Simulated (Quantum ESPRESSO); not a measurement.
In2Te3 under changes of volume

One of the cells (38.702 Å³/atom); the others are scaled copies at fixed shape and fractional positions:

```
CELL_PARAMETERS angstrom
-2.23709 6.70678 3.22436
2.23709 -6.70678 3.22436
2.23709 6.70678 -3.22436
ATOMIC_POSITIONS crystal
Te 0.37098 0.02343 0.34755
Te 0.97318 0.97318 0.00000
Te 0.67588 0.02343 0.65245
In 0.07875 0.24005 0.83869
In 0.40136 0.24005 0.16131
```

The cell is a database's computed one.

| Property | Result |
| --- | --- |
| Program | Quantum ESPRESSO 7.5 |
| Functional | LDA |
| Potentials or basis | GBRV 1.5 LDA |
| Cutoff | 762 eV |
| Density cutoff | 6095 eV |
| k mesh | 5 × 5 × 5 |
| Occupations | fermi-dirac, width 0.05 eV |
| Spin | no spin polarisation |

```csv
volume (Å³/atom),energy over the lowest point (meV/atom),pressure (GPa)
36.380,0.00,-0.9
37.154,6.00,-1.7
37.928,?,?
38.702,28.16,-3.0
39.476,43.55,-3.5
40.250,61.35,-4.0
41.024,81.28,-4.4
```

**Question.** What does the run at 37.928 Å³/atom give?

**Answer.** Energy over the lowest point 15.53 meV/atom; pressure -2.4 GPa.

Worked out: A Birch-Murnaghan fit of order 3 (a polynomial in V^(-2/3)) to the other rows has its minimum at 35.64 Å³/atom, just outside them, with B0 = V·E''(V) = 43 GPa and B' = 4.8 at fixed shape and positions, which overstates the stiffness. It gives 15.52 meV/atom at 37.928 Å³/atom, against the run's 15.53, and -dE/dV = -2.3 GPa, against -2.4.

Energies are extrapolated to zero smearing.

Run times: 7 timed runs behind this (LDA single point; inputs of 5 atoms) took 2 to 2.2 min of wall time each (median 2.1 min), on 2 MPI ranks of AMD EPYC 7R43 (Zen 3). Launch command: `OMP_NUM_THREADS=1 mpirun -n 2 pw.x -nk 2 -in pw.in > pw.out`. The hosts were shared with other jobs, which can slow a run.
